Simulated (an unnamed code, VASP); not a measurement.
# Cross-check of ThTl3 between VASP and the unnamed code, part 2 of 2

Aim: how closely do two programs agree when they are given the same cell, functional and k mesh? The cell is taken from a series of runs on this material, whose earlier steps may have relaxed, scaled, displaced or heated it; both programs get it as it stands.

VASP 6.6.1 and the unnamed code.

So far: The structure; the unnamed code: zone-centre phonons, PBEsol.

## Step 3: VASP: zone-centre phonons, PBEsol

Level of this step: PBEsol; plane waves and PAW (Th, Tl_d) (VASP).

The same cell, functional, mesh and smearing now go to VASP, with its own data sets.

Lines of VASP's logs that name or quote its potential files are left out.

INCAR reads:

```
SYSTEM = ThTl3
PREC = Accurate
ENCUT = 500
EDIFF = 1E-08
NELM = 200
ISMEAR = 1
SIGMA = 0.2
LREAL = .FALSE.
ALGO = Normal
GGA = PS
NBANDS = 31
LASPH = .TRUE.
LORBIT = 11
LWAVE = .FALSE.
LCHARG = .FALSE.
ISIF = 2
IBRION = 8
GGA_COMPAT = .FALSE.
LMAXMIX = 6
KPAR = 2
```

POSCAR reads:

```
ThTl3
1.0
    4.7480000000      0.0000000000      0.0000000000
    0.0000000000      4.7480000000      0.0000000000
    0.0000000000      0.0000000000      4.7480000000
Th Tl
1 3
Direct
    0.0000000000      0.0000000000      0.0000000000
    0.0000000000      0.5000000000      0.5000000000
    0.5000000000      0.0000000000      0.5000000000
    0.5000000000      0.5000000000      0.0000000000
```

KPOINTS reads:

```
Automatic mesh
0
Gamma
10 10 10
0 0 0
```

The projector-augmented-wave data sets are Th and Tl_d (PBE family, release 64).

Started as:

```bash
$ mpirun -np 2 vasp_std
```

Numbers of over 12 decimals in the logs are rounded to 6 here.

The log of the run:

```text
[banner, memory and clock lines left out]
running    2 mpi-ranks, on    1 nodes
 distrk:  each k-point on    1 cores,    2 groups
 distr:  one band on    1 cores,    1 groups

 POSCAR found type information on POSCAR ThTl
 POSCAR found :  2 types and       4 ions
|                                                                             |
|               ----> ADVICE to this user running VASP <----                  |
|                                                                             |
|     You enforced a specific xc type in the INCAR file but a different       |
|     [... a line on the potential file left out ...]
|     I HOPE YOU KNOW WHAT YOU ARE DOING!                                     |
|                                                                             |

 LDA part: xc-table for (Slater+PW92), standard interpolation
 POSCAR, INCAR and KPOINTS ok, starting setup
 FFT: planning ... GRIDC
 FFT: planning ... GRID_SOFT
 FFT: planning ... GRID
 WAVECAR not read
 entering main loop
       N       E                     dE             d eps       ncg     rms          rms(c)
DAV:   1     0.393751285643E+03    0.39375E+03   -0.24943E+04  3472   0.154E+03
DAV:   2     0.148557955514E+02   -0.37890E+03   -0.37418E+03  4134   0.351E+02
DAV:   3    -0.168143264725E+02   -0.31670E+02   -0.30965E+02  4371   0.865E+01
DAV:   4    -0.181182555548E+02   -0.13039E+01   -0.12992E+01  5817   0.154E+01
DAV:   5    -0.181381774550E+02   -0.19922E-01   -0.19916E-01  4393   0.187E+00    0.266E+01
DAV:   6    -0.171000587474E+02    0.10381E+01   -0.20634E+00  4439   0.719E+00    0.163E+01
DAV:   7    -0.169727587986E+02    0.12730E+00   -0.25056E+00  5155   0.723E+00    0.668E+00
DAV:   8    -0.169664894169E+02    0.62694E-02   -0.11863E-01  4238   0.129E+00    0.757E+00
DAV:   9    -0.169634239524E+02    0.30655E-02   -0.11076E+00  4497   0.401E+00    0.172E+01
DAV:  10    -0.169609194309E+02    0.25045E-02   -0.89705E-02  4928   0.129E+00    0.512E+00
DAV:  11    -0.169308326126E+02    0.30087E-01   -0.13836E-01  4465   0.170E+00    0.149E+01
DAV:  12    -0.169211684901E+02    0.96641E-02   -0.31137E-02  4768   0.689E-01    0.830E+00
DAV:  13    -0.169173366152E+02    0.38319E-02   -0.94891E-03  4602   0.464E-01    0.320E+00
DAV:  14    -0.169166764652E+02    0.66015E-03   -0.26491E-03  5281   0.214E-01    0.709E-01
DAV:  15    -0.169166723908E+02    0.40744E-05   -0.90481E-05  4481   0.416E-02    0.540E-01
DAV:  16    -0.169166569887E+02    0.15402E-04   -0.47759E-05  5443   0.252E-02    0.194E-01
DAV:  17    -0.169166552764E+02    0.17123E-05   -0.49625E-06  5361   0.101E-02    0.474E-02
DAV:  18    -0.169166550044E+02    0.27195E-06   -0.89382E-07  5650   0.351E-03    0.816E-03
DAV:  19    -0.169166550779E+02   -0.73467E-07   -0.70224E-08  4211   0.103E-03    0.117E-03
DAV:  20    -0.169166550544E+02    0.23518E-07   -0.40536E-09  2782   0.337E-04    0.102E-03
DAV:  21    -0.169166550605E+02   -0.61254E-08   -0.18848E-09  2842   0.209E-04
   1 F= -.16916655E+02 E0= -.16916896E+02  d E =0.722874E-03
 Linear response reoptimize wavefunctions to high precision
DAV:   1    -0.169166550645E+02   -0.39745E-08   -0.40035E-10  2821   0.104E-04
DAV:   2    -0.169166550647E+02   -0.17826E-09   -0.15726E-10  2821   0.643E-05
DAV:   3    -0.169166550646E+02    0.40018E-10   -0.87528E-11  2814   0.385E-05
 Linear response DOF=           3
 Linear response progress:
  Degree of freedom:   1/  3
       N       E                     dE             d eps       ncg     rms          rms(c)
RMM:   1    -0.301041847745E+00   -0.30104E+00    0.79572E-01 14986   0.283E+00
RMM:   2    -0.301510939717E+00   -0.46909E-03   -0.58250E-02 14223   0.637E-01    0.275E-01
RMM:   3    -0.301070203683E+00    0.44074E-03   -0.95708E-03 14972   0.278E-01    0.142E-01
RMM:   4    -0.301145114898E+00   -0.74911E-04   -0.19107E-03 16153   0.131E-01    0.911E-02
RMM:   5    -0.301948899130E+00   -0.80378E-03   -0.34183E-04 15551   0.657E-02    0.199E-02
RMM:   6    -0.302021576340E+00   -0.72677E-04   -0.89055E-05 17004   0.226E-02    0.106E-02
RMM:   7    -0.302104925439E+00   -0.83349E-04   -0.22662E-05 17275   0.103E-02    0.266E-03
RMM:   8    -0.302107952007E+00   -0.30266E-05   -0.17599E-05 17643   0.510E-03    0.767E-04
RMM:   9    -0.302103986593E+00    0.39654E-05   -0.18306E-05 17897   0.312E-03    0.666E-04
RMM:  10    -0.302108555764E+00   -0.45692E-05   -0.15119E-05 18163   0.208E-03    0.173E-04
RMM:  11    -0.302109045298E+00   -0.48953E-06   -0.11808E-05 17952   0.154E-03    0.237E-04
RMM:  12    -0.302111145460E+00   -0.21002E-05   -0.81426E-06 17901   0.124E-03    0.389E-05
RMM:  13    -0.302110911548E+00    0.23391E-06   -0.62256E-06 17951   0.104E-03    0.479E-05
RMM:  14    -0.302110961630E+00   -0.50082E-07   -0.46934E-06 17832   0.912E-04    0.546E-05
RMM:  15    -0.302110694502E+00    0.26713E-06   -0.36423E-06 17742   0.825E-04    0.122E-04
RMM:  16    -0.302110847931E+00   -0.15343E-06   -0.28212E-06 17795   0.772E-04    0.104E-04
RMM:  17    -0.302110844801E+00    0.31296E-08   -0.22001E-06 17421   0.731E-04    0.114E-04
RMM:  18    -0.302110932305E+00   -0.87504E-07   -0.16946E-06 17620   0.705E-04    0.113E-04
 first order change of Fermi-energy  -0.55136E-03
 force on displaced ion       1 direction 1 :  -5.875   0.000   0.000
 Linear response progress:
  Degree of freedom:   2/  3
       N       E                     dE             d eps       ncg     rms          rms(c)
RMM:   1    -0.342336376532E+00   -0.34234E+00   -0.21558E-01 12862   0.310E+00
RMM:   2    -0.342260473887E+00    0.75903E-04   -0.46751E-03 12331   0.376E-01    0.619E-02
RMM:   3    -0.342062958499E+00    0.19752E-03   -0.40841E-04 14198   0.716E-02    0.343E-02
RMM:   4    -0.341903007848E+00    0.15995E-03   -0.13157E-04 14632   0.380E-02    0.878E-03
RMM:   5    -0.341906280664E+00   -0.32728E-05   -0.26426E-05 15061   0.104E-02    0.379E-03
RMM:   6    -0.341895652591E+00    0.10628E-04   -0.71040E-06 15645   0.522E-03    0.734E-04
RMM:   7    -0.341886843700E+00    0.88089E-05   -0.23613E-06 16829   0.238E-03    0.287E-04
RMM:   8    -0.341884308106E+00    0.25356E-05   -0.11513E-06 16719   0.144E-03    0.143E-04
RMM:   9    -0.341884200286E+00    0.10782E-06   -0.37393E-07 17005   0.107E-03    0.855E-05
RMM:  10    -0.341885192266E+00   -0.99198E-06   -0.43084E-07 16482   0.891E-04    0.329E-05
RMM:  11    -0.341885222302E+00   -0.30035E-07   -0.86643E-08 16887   0.754E-04    0.293E-05
RMM:  12    -0.341885327119E+00   -0.10482E-06   -0.18623E-07 17160   0.685E-04    0.348E-05
RMM:  13    -0.341885129092E+00    0.19803E-06   -0.40604E-08 16969   0.637E-04    0.807E-05
RMM:  14    -0.341885152888E+00   -0.23796E-07   -0.80129E-08 17368   0.606E-04    0.626E-05
RMM:  15    -0.341885215348E+00   -0.62459E-07   -0.21997E-08 17548   0.587E-04    0.483E-05
RMM:  16    -0.341885260086E+00   -0.44739E-07   -0.26530E-08 17899   0.573E-04    0.381E-05
RMM:  17    -0.341885333984E+00   -0.73898E-07    0.80117E-09 17894   0.565E-04    0.278E-05
RMM:  18    -0.341885384237E+00   -0.50253E-07    0.11796E-08 18075   0.559E-04    0.222E-05
RMM:  19    -0.341885401636E+00   -0.17399E-07    0.16224E-08 17972   0.555E-04    0.240E-05
RMM:  20    -0.341885488964E+00   -0.87328E-07    0.17888E-08 18186   0.554E-04    0.710E-06
RMM:  21    -0.341885549146E+00   -0.60182E-07    0.22862E-08 18315   0.552E-04    0.275E-06
RMM:  22    -0.341885534754E+00    0.14392E-07    0.29722E-08 17992   0.550E-04    0.168E-06
RMM:  23    -0.341885538840E+00   -0.40861E-08    0.34769E-08 17562   0.549E-04    0.258E-06
 first order change of Fermi-energy   0.46728E-04
 force on displaced ion       2 direction 1 :  -2.553   0.000   0.000
 Linear response progress:
  Degree of freedom:   3/  3
       N       E                     dE             d eps       ncg     rms          rms(c)
RMM:   1    -0.343054351532E+00   -0.34305E+00   -0.21905E-01 23509   0.306E+00
RMM:   2    -0.342665769157E+00    0.38858E-03   -0.46444E-03 22075   0.372E-01    0.918E-02
RMM:   3    -0.342456829532E+00    0.20894E-03   -0.50680E-04 24868   0.812E-02    0.485E-02
RMM:   4    -0.342271265872E+00    0.18556E-03   -0.15716E-04 25370   0.433E-02    0.100E-02
RMM:   5    -0.342261613367E+00    0.96525E-05   -0.29284E-05 28134   0.128E-02    0.502E-03
RMM:   6    -0.342249312712E+00    0.12301E-04   -0.80272E-06 28634   0.605E-03    0.180E-03
RMM:   7    -0.342244836188E+00    0.44765E-05   -0.31597E-06 29949   0.322E-03    0.117E-03
RMM:   8    -0.342239022805E+00    0.58134E-05   -0.29531E-06 29355   0.204E-03    0.337E-04
RMM:   9    -0.342238782386E+00    0.24042E-06   -0.17867E-06 30085   0.137E-03    0.282E-04
RMM:  10    -0.342238861026E+00   -0.78639E-07   -0.81537E-07 29768   0.109E-03    0.102E-04
RMM:  11    -0.342239387399E+00   -0.52637E-06   -0.58757E-07 30361   0.887E-04    0.467E-05
RMM:  12    -0.342239567744E+00   -0.18035E-06   -0.33835E-07 30456   0.776E-04    0.656E-05
RMM:  13    -0.342239582833E+00   -0.15089E-07   -0.30127E-07 30078   0.706E-04    0.437E-05
RMM:  14    -0.342239586704E+00   -0.38706E-08   -0.14510E-07 30573   0.662E-04    0.558E-05
[...]
RMM:  53    -0.342239609558E+00    0.76104E-09   -0.18120E-07 31675   0.583E-04    0.106E-05
RMM:  54    -0.342239610162E+00   -0.60406E-09   -0.17299E-07 31576   0.583E-04    0.744E-06
RMM:  55    -0.342239609763E+00    0.39934E-09   -0.17491E-07 31841   0.583E-04    0.106E-05
RMM:  56    -0.342239610007E+00   -0.24411E-09   -0.17775E-07 31623   0.583E-04    0.767E-06
RMM:  57    -0.342239609498E+00    0.50907E-09   -0.17729E-07 31678   0.583E-04    0.105E-05
RMM:  58    -0.342239608561E+00    0.93694E-09   -0.17690E-07 32865   0.583E-04    0.825E-06
RMM:  59    -0.342239608150E+00    0.41053E-09   -0.16996E-07 32350   0.583E-04    0.887E-06
RMM:  60    -0.342239608306E+00   -0.15586E-09   -0.17534E-07 32035   0.583E-04    0.896E-06
 first order change of Fermi-energy   0.21455E-03
 force on displaced ion       2 direction 2 :   0.000  -4.264   0.000
 Linear response finished
```

Parts of OUTCAR (step 3):

```text
ion  position               nearest neighbor table
   1  0.000  0.000  0.000-   2 3.36   3 3.36   4 3.36   2 3.36   3 3.36   2 3.36   4 3.36   2 3.36
                             3 3.36   4 3.36   3 3.36   4 3.36
   2  0.000  0.500  0.500-   1 3.36   3 3.36   4 3.36   1 3.36   4 3.36   1 3.36   3 3.36   1 3.36
                             3 3.36   4 3.36   4 3.36   3 3.36
   3  0.500  0.000  0.500-   1 3.36   2 3.36   4 3.36   1 3.36   4 3.36   2 3.36   4 3.36   4 3.36
                             1 3.36   2 3.36   1 3.36   2 3.36
   4  0.500  0.500  0.000-   1 3.36   2 3.36   3 3.36   2 3.36   3 3.36   1 3.36   3 3.36   3 3.36
                             1 3.36   2 3.36   2 3.36   1 3.36

  LATTYP: Found a simple cubic cell.
 ALAT       =     4.7480000000

 Subroutine GETGRP returns: Found 48 space group operations
 (whereof 48 operations were pure point group operations)

The static configuration has the point symmetry O_h .

 Found     56 irreducible k-points:

   k-points           NKPTS =     56   k-points in BZ     NKDIM =     56   number of bands    NBANDS=     31

   dimension x,y,z NGX =    36 NGY =   36 NGZ =   36
   dimension x,y,z NGXF=    72 NGYF=   72 NGZF=   72

   ENCUT  =  500.0 eV  36.75 Ry    6.06 a.u.   8.66  8.66  8.66*2*pi/ulx,y,z

   NELECT =      51.0000    total number of electrons

 k-points in reciprocal lattice and weights: Automatic mesh
   0.00000000  0.00000000  0.00000000       0.001
   0.10000000  0.00000000  0.00000000       0.006
   0.20000000  0.00000000  0.00000000       0.006
   0.30000000  0.00000000  0.00000000       0.006
   0.40000000  0.00000000  0.00000000       0.006
   0.50000000  0.00000000  0.00000000       0.003
   0.10000000  0.10000000  0.00000000       0.012
   0.20000000  0.10000000  0.00000000       0.024
   0.30000000  0.10000000  0.00000000       0.024
[...]
0.50000000  0.50000000  0.40000000       0.006
   0.50000000  0.50000000  0.50000000       0.001

 average (electrostatic) potential at core
       1 -58.0036       2 -81.4801       3 -81.4801       4 -81.4801

  Total       -0.0430893     -0.0430893     -0.0430893      0.0000000      0.0000000     -0.0000000
  in kB       -0.6449832     -0.6449832     -0.6449832      0.0000000      0.0000000     -0.0000000
  external PRESSURE =      -0.6449832 kB  Pullay stress =       0.0000000 kB

  energy-cutoff  :      500.00
  volume of cell :      107.04
      direct lattice vectors                 reciprocal lattice vectors
     4.748000000  0.000000000  0.000000000     0.210614996  0.000000000  0.000000000
     0.000000000  4.748000000  0.000000000     0.000000000  0.210614996  0.000000000
     0.000000000  0.000000000  4.748000000     0.000000000  0.000000000  0.210614996

 POSITION                                       TOTAL-FORCE (eV/Angst)
 -----------------------------------------------------------------------------------
      0.00000      0.00000      0.00000         0.000000      0.000000      0.000000
      0.00000      2.37400      2.37400         0.000000      0.000000      0.000000
      2.37400      0.00000      2.37400         0.000000      0.000000      0.000000
      2.37400      2.37400      0.00000         0.000000      0.000000      0.000000
 -----------------------------------------------------------------------------------
    total drift:                                0.000000      0.000000      0.000000

 Eigenvectors and eigenvalues of the dynamical matrix
 ----------------------------------------------------

   1 f  =    3.389940 THz    21.299621 2PiTHz  113.076228 cm-1    14.019659 meV
             X         Y         Z           dx          dy          dz
      0.000000  0.000000  0.000000     0.395251   -0.469793    0.290811
      0.000000  2.374000  2.374000     0.146285    0.337119   -0.208683
      2.374000  0.000000  2.374000    -0.283628   -0.173873   -0.208683
      2.374000  2.374000  0.000000    -0.283628    0.337119    0.107631

   2 f  =    3.389940 THz    21.299621 2PiTHz  113.076228 cm-1    14.019659 meV
             X         Y         Z           dx          dy          dz
      0.000000  0.000000  0.000000     0.185725   -0.223787   -0.613943
      0.000000  2.374000  2.374000     0.068738    0.160587    0.440559
      2.374000  0.000000  2.374000    -0.133274   -0.082825    0.440559
      2.374000  2.374000  0.000000    -0.133274    0.160587   -0.227224

   3 f  =    3.389940 THz    21.299621 2PiTHz  113.076228 cm-1    14.019659 meV
             X         Y         Z           dx          dy          dz
      0.000000  0.000000  0.000000     0.520368    0.436708   -0.001766
      0.000000  2.374000  2.374000     0.192591   -0.313377    0.001267
      2.374000  0.000000  2.374000    -0.373411    0.161628    0.001267
      2.374000  2.374000  0.000000    -0.373411   -0.313377   -0.000653

   4 f  =    2.144563 THz    13.474686 2PiTHz   71.534920 cm-1     8.869196 meV
             X         Y         Z           dx          dy          dz
      0.000000  0.000000  0.000000     0.000000    0.000000   -0.000000
      0.000000  2.374000  2.374000    -0.000000   -0.122748    0.695246
      2.374000  0.000000  2.374000     0.039575   -0.000000   -0.695246
      2.374000  2.374000  0.000000    -0.039575    0.122748   -0.000000

   5 f  =    2.144563 THz    13.474686 2PiTHz   71.534920 cm-1     8.869196 meV
             X         Y         Z           dx          dy          dz
      0.000000  0.000000  0.000000    -0.000000    0.000000   -0.000000
      0.000000  2.374000  2.374000     0.000000   -0.216976   -0.000000
      2.374000  0.000000  2.374000    -0.672994    0.000000    0.000000
      2.374000  2.374000  0.000000     0.672994    0.216976    0.000000

   6 f  =    2.144563 THz    13.474686 2PiTHz   71.534920 cm-1     8.869196 meV
             X         Y         Z           dx          dy          dz
      0.000000  0.000000  0.000000     0.000000    0.000000   -0.000000
      0.000000  2.374000  2.374000     0.000000   -0.661705   -0.128970
      2.374000  0.000000  2.374000     0.213337   -0.000000    0.128970
      2.374000  2.374000  0.000000    -0.213337    0.661705    0.000000

   7 f  =    1.829808 THz    11.497021 2PiTHz   61.035818 cm-1     7.567474 meV
             X         Y         Z           dx          dy          dz
      0.000000  0.000000  0.000000     0.419137    0.297309    0.000653
      0.000000  2.374000  2.374000    -0.679966    0.082776    0.000182
      2.374000  0.000000  2.374000     0.116695   -0.482325    0.000182
      2.374000  2.374000  0.000000     0.116695    0.082776   -0.001059

   8 f  =    1.829808 THz    11.497021 2PiTHz   61.035818 cm-1     7.567474 meV
             X         Y         Z           dx          dy          dz
      0.000000  0.000000  0.000000    -0.000548   -0.000356    0.513876
      0.000000  2.374000  2.374000     0.000889   -0.000099    0.143072
      2.374000  0.000000  2.374000    -0.000153    0.000577    0.143072
      2.374000  2.374000  0.000000    -0.000153   -0.000099   -0.833661

   9 f  =    1.829808 THz    11.497021 2PiTHz   61.035818 cm-1     7.567474 meV
             X         Y         Z           dx          dy          dz
      0.000000  0.000000  0.000000    -0.297310    0.419137   -0.000027
      0.000000  2.374000  2.374000     0.482325    0.116695   -0.000008
      2.374000  0.000000  2.374000    -0.082776   -0.679966   -0.000008
      2.374000  2.374000  0.000000    -0.082776    0.116695    0.000044

  10 f/i=    0.000505 THz     0.003176 2PiTHz    0.016861 cm-1     0.002091 meV
             X         Y         Z           dx          dy          dz
      0.000000  0.000000  0.000000     0.072578    0.108778   -0.507278
      0.000000  2.374000  2.374000     0.068125    0.102125   -0.476252
      2.374000  0.000000  2.374000     0.068139    0.102105   -0.476252
      2.374000  2.374000  0.000000     0.068139    0.102125   -0.476158

  11 f/i=    0.000505 THz     0.003176 2PiTHz    0.016861 cm-1     0.002091 meV
             X         Y         Z           dx          dy          dz
      0.000000  0.000000  0.000000     0.263935    0.433239    0.130664
      0.000000  2.374000  2.374000     0.247743    0.406742    0.122672
      2.374000  0.000000  2.374000     0.247792    0.406661    0.122672
      2.374000  2.374000  0.000000     0.247792    0.406742    0.122648

  12 f/i=    0.000505 THz     0.003176 2PiTHz    0.016861 cm-1     0.002091 meV
             X         Y         Z           dx          dy          dz
      0.000000  0.000000  0.000000    -0.446656    0.273682   -0.005217
      0.000000  2.374000  2.374000    -0.419255    0.256943   -0.004898
      2.374000  0.000000  2.374000    -0.419338    0.256893   -0.004898
      2.374000  2.374000  0.000000    -0.419338    0.256943   -0.004897

 ELASTIC MODULI CONTR FROM IONIC RELAXATION (kBar)
 Direction    XX          YY          ZZ          XY          YZ          ZX
 --------------------------------------------------------------------------------
 XX           0.0000      0.0000      0.0000      0.0000      0.0000      0.0000
 YY           0.0000      0.0000      0.0000      0.0000      0.0000      0.0000
 ZZ           0.0000      0.0000      0.0000      0.0000      0.0000      0.0000
 XY           0.0000      0.0000      0.0000      0.0000      0.0000      0.0000
 YZ           0.0000      0.0000      0.0000      0.0000      0.0000      0.0000
 ZX           0.0000      0.0000      0.0000      0.0000      0.0000      0.0000
 --------------------------------------------------------------------------------
```

## Step 4: Comparison

Known differences besides the potentials themselves: the cutoff is 420 eV in the unnamed code and 500 eV in VASP; the unnamed code makes its cores anew for this functional, VASP keeps those of its PBE data sets. Total energies have different zeros and are not compared.

The two programs side by side:

```
                  quantity  unnamed  VASP  difference
optical mode 1 to 3 (cm⁻¹)    60.6   61.0     -0.75 %
optical mode 4 to 6 (cm⁻¹)    71.2   71.5     -0.50 %
optical mode 7 to 9 (cm⁻¹)   112.6  113.1     -0.45 %
```

Modes are paired by rising frequency, not by their patterns, so a pair may set unlike modes beside each other; they are those without the splitting of longitudinal modes.

## Step 5: What came out

```json
{
 "r.m.s. difference of the optical zone-centre modes, each program's sorted by frequency (zone-centre phonons, PBEsol)": "0.44 cm⁻¹",
 "difference in optical mode 1 to 3 (zone-centre phonons, PBEsol)": "-0.7 %"
}
```

What this shows: The r.m.s. difference of the optical zone-centre modes, each program's sorted by frequency is 0.44 cm⁻¹ (zone-centre phonons, PBEsol). Among the rows given in per cent, the largest difference of the zone-centre phonons, PBEsol pair is in optical mode 1 to 3, -0.7 %. How closely two codes agree says nothing of how well the functional describes the real material.

[Lines on the potential files, build, host, timing and source positions are cut from VASP's logs without a mark.]

[Logs are printed without paths, hosts, clocks, repeated set-up lines and the standing remarks that a program may print on its own settings, such as how far it seeks lower states.]

[Hosts, paths, dates, database ids (printed as entryN), source tags and the programs' standing remarks are cut or masked in the printed files.]

[VASP runs that did not converge can be left out without a line of their own.]
